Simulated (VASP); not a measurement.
Wanted: the native input for a VASP 6.6.1 run.

```
Task                   : single point
Functional             : PBE
Potentials or basis    : VASP PAW PBE potentials, release 64 (In_d, Ni, Sc_sv)
Cutoff                 : 520 eV
k mesh                 : 4 × 4 × 8
Occupations            : fermi-dirac, width 0.05 eV
Spin                   : collinear spin, ferromagnetic start
Starting moments       : [0.0, 0.0, 1.0, 1.0, 1.0, 1.0, 0.0, 0.0, 0.0, 0.0] μB
Further INCAR settings : ALGO = Normal; EDIFF = 1e-07; NBANDS = 70
```

The structure of Sc2InNi2 lies in POSCAR:

```
Sc2InNi2
1.0
    7.1360111100      0.0000000000      0.0000000000
    0.0000000000      7.1360111100      0.0000000000
    0.0000000000      0.0000000000      3.3303859600
In Ni Sc
2 4 4
Direct
    0.5008160000      0.4986150000     -0.0007550000
    0.0023100000      0.0012520000      0.0068980000
    0.6172280000      0.1192940000      0.0029050000
    0.8784390000      0.6202280000      0.0074110000
    0.1188490000      0.3764880000      0.0084210000
    0.3761880000      0.8824060000      0.0118000000
    0.8282110000      0.3284820000      0.4974100000
    0.6683300000      0.8234970000      0.5094980000
    0.3344870000      0.1732970000      0.5084460000
    0.1772950000      0.6692650000      0.5071360000
```

The cell comes from a database or a generator and needn't be the stable form of this composition.

The cell isn't the ideal one: atoms moved at random, drawn with an rms of 0.05 Å.

The input as run:

INCAR

```
SYSTEM = Sc2InNi2
  ALGO = Normal
  EDIFF = 1E-7
  ENCUT = 520
  GGA = PE
  ISIF = 2
  ISMEAR = -1
  ISPIN = 2
  LASPH = .TRUE.
  LCHARG = .FALSE.
  LMAXMIX = 4
  LORBIT = 11
  LREAL = .FALSE.
  LWAVE = .FALSE.
  MAGMOM = 0 0 1 1 1 1 0 0 0 0
  NBANDS = 70
  NELM = 100
  PREC = Accurate
  SIGMA = 0.05
```

KPOINTS

```
k-points
0
G
  4 4 8
  0 0 0
```

Potentials or basis: VASP PAW PBE potentials, release 64 (In_d, Ni, Sc_sv).

The run is started by

```bash
$ cat potpaw_PBE.64/In_d/POTCAR potpaw_PBE.64/Ni/POTCAR potpaw_PBE.64/Sc_sv/POTCAR > POTCAR
$ mpirun -np 1 vasp_std > vasp.out
```

It gave:

```
Pressure                                              : 2.3 GPa
Largest force                                         : 0.468 eV/Å
Band gap on the k mesh                                : none (metal or under the smearing width)
Net moment                                            : 0.00 μB per cell
Valence electrons inside the program's atomic spheres : In 11.56, 11.53; Ni 9.32, 9.31, 9.33; Sc 9.47, 9.46, 9.49
```

It took 27 min on 1 thread of AMD EPYC 9R45 96-Core Processor (Zen 5), on a shared host, peak memory 1.1 GiB.
